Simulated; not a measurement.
**K2Pb3C3O9F2, one structure, two calculations**

Cell: a Materials Project structure (computed, not necessarily an observed phase), atoms as given.

```
CELL_PARAMETERS angstrom
5.37609 0.00000 0.00000
-2.68804 4.65583 0.00000
0.00000 0.00000 23.62087
ATOMIC_POSITIONS crystal
K 0.33333 0.66667 0.84677
K 0.66667 0.33333 0.15323
K 0.66667 0.33333 0.34677
K 0.33333 0.66667 0.65323
Pb 0.66667 0.33333 0.75000
Pb 0.33333 0.66667 0.25000
Pb 0.66667 0.33333 0.95192
Pb 0.33333 0.66667 0.04808
Pb 0.33333 0.66667 0.45192
Pb 0.66667 0.33333 0.54808
C 0.00000 0.00000 0.93484
C 0.00000 0.00000 0.06516
C 0.00000 0.00000 0.43484
C 0.00000 0.00000 0.56516
C 0.00000 0.00000 0.75000
C 0.00000 0.00000 0.25000
O 0.72002 0.86001 0.93511
O 0.13999 0.86001 0.93511
O 0.13999 0.27998 0.93511
O 0.27998 0.13999 0.06489
O 0.86001 0.13999 0.06489
O 0.86001 0.72002 0.06489
O 0.27998 0.13999 0.43511
O 0.86001 0.13999 0.43511
O 0.86001 0.72002 0.43511
O 0.72002 0.86001 0.56489
O 0.13999 0.86001 0.56489
O 0.13999 0.27998 0.56489
O 0.72016 0.86008 0.75000
O 0.13992 0.86008 0.75000
O 0.13992 0.27984 0.75000
O 0.27984 0.13992 0.25000
O 0.86008 0.13992 0.25000
O 0.86008 0.72016 0.25000
F 0.66667 0.33333 0.85418
F 0.33333 0.66667 0.14582
F 0.33333 0.66667 0.35418
F 0.66667 0.33333 0.64582
```

Atom numbers follow the list; atoms alike are taken as one site, whose name carries the number of the first.

First run. Method: Kohn–Sham DFT, PBE, plane waves and PAW, scalar-relativistic, 420 eV cutoff, Γ-centred 5×5×1 k-points, Fermi–Dirac smearing 0.02 eV.

| site | atom | V_zz (10²¹ V/m²) | η |
| --- | --- | --- | --- |
| K | 1 | -1.93 | 0.00 |
| Pb5 | 5 | 8.55 | 0.00 |
| Pb7 | 7 | -1.12 | 0.00 |
| C11 | 11 | 2.48 | 0.00 |
| C15 | 15 | 2.61 | 0.00 |
| O17 | 17 | 10.82 | 0.63 |
| O29 | 29 | 10.83 | 0.64 |
| F | 35 | 8.05 | 0.00 |

Second run. The same atoms and settings, except that the functional is r2SCAN and the cutoff is 500 eV.

Task: Given the first result, estimate the second.

Result: 

```
site  atom   V_zz     η  change of V_zz
   K     1  -2.04  0.00           -0.11
 Pb5     5   7.46  0.00           -1.09
 Pb7     7  -3.31  0.00           -2.19
 C11    11   2.98  0.00           +0.50
 C15    15   3.11  0.00           +0.50
 O17    17  11.35  0.64           +0.53
 O29    29  11.36  0.67           +0.53
   F    35   7.53  0.00           -0.52
```

The largest change of V_zz is on Pb7, from -1.12 to -3.31. In per cent, |V_zz| changes by +6 on K, -13 to +195 on Pb, +19 to +20 on C, +5 on O, -7 on F (all sites that start above 0.5).

Spin–orbit coupling is left out, which by the program's warning shifts gradients at and beside heavy atoms such as Pb by some per cent, and by up to a factor of two.
For the first run: The largest force is 0.4 eV/Å, so the atoms aren't at the calculated equilibrium and relaxing them would move these values.
For the second run: At this cell the principal stresses reach 5 GPa in size with r2SCAN, which can matter for small gradients. The largest force is 0.8 eV/Å, so the atoms aren't at the calculated equilibrium and relaxing them would move these values.

Cost: of two timed runs behind this (inputs of 38 atoms), the shorter took 72 s of wall time and the longer 2.1 min, on one thread of Arm Neoverse V1. Launch command: `dft run input.yaml --threads 1 --pin off --max-ram 3072MiB --backend cpu --events-out ev --progress --plain --runs-dir out`. The hosts were shared with other jobs. The program was a development build.
